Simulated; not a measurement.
KAgSe: do energies and stresses tell the same story?

The calculation used DFT r2SCAN, scalar-relativistic, plane waves, PAW.

Cutoff 500 eV; k points 6×6×4 on the computed 6-atom cell (Γ-centred); Gaussian smearing, width 0.02 eV; no spin polarisation.

Relaxed cell: P4/nmm, a = 4.509 Å, b = 4.509 Å, c = 7.691 Å, α = 90.00°, β = 90.00°, γ = 90.00°, 6 atoms in the primitive cell. Whether it is the stable form of this composition wasn't checked.

Energies at zero smearing and pressures from the stress tensor, at volumes with shape and atoms relaxed:
```csv
V (Å³/atom),E − E(first) (meV/atom),P (GPa)
24.494,0.00,2.27
25.276,-7.93,1.02
26.057,-10.34,0.00
26.839,-8.25,-0.83
27.621,-2.58,-1.48
```

Q: Check P = −dE/dV between neighbouring volumes, and get the bulk modulus from the pressures alone.

A: With 1 eV/Å³ = 160.2 GPa:
| middle V (Å³/atom) | −ΔE/ΔV (GPa) | mean P (GPa) |
| --- | --- | --- |
| 24.885 | 1.625 | 1.648 |
| 25.666 | 0.494 | 0.511 |
| 26.448 | -0.429 | -0.417 |
| 27.230 | -1.162 | -1.156 |

The two differ by 0.02 GPa at most. The mean of two end pressures misses the average over a step by about ΔV² P″/12, up to 0.02 GPa here; with that taken off 0.01 GPa remains. Around V = 26.057 Å³/atom, the two neighbours give B = −V ΔP/ΔV = 26.057 × 1.86 / 1.563 = 30.9 GPa, against B0 = 30.4 GPa from the Birch–Murnaghan fit of the energies.

Cost: 6 runs of about 13 core-minutes in all, on Arm Neoverse V2 (shared hosts).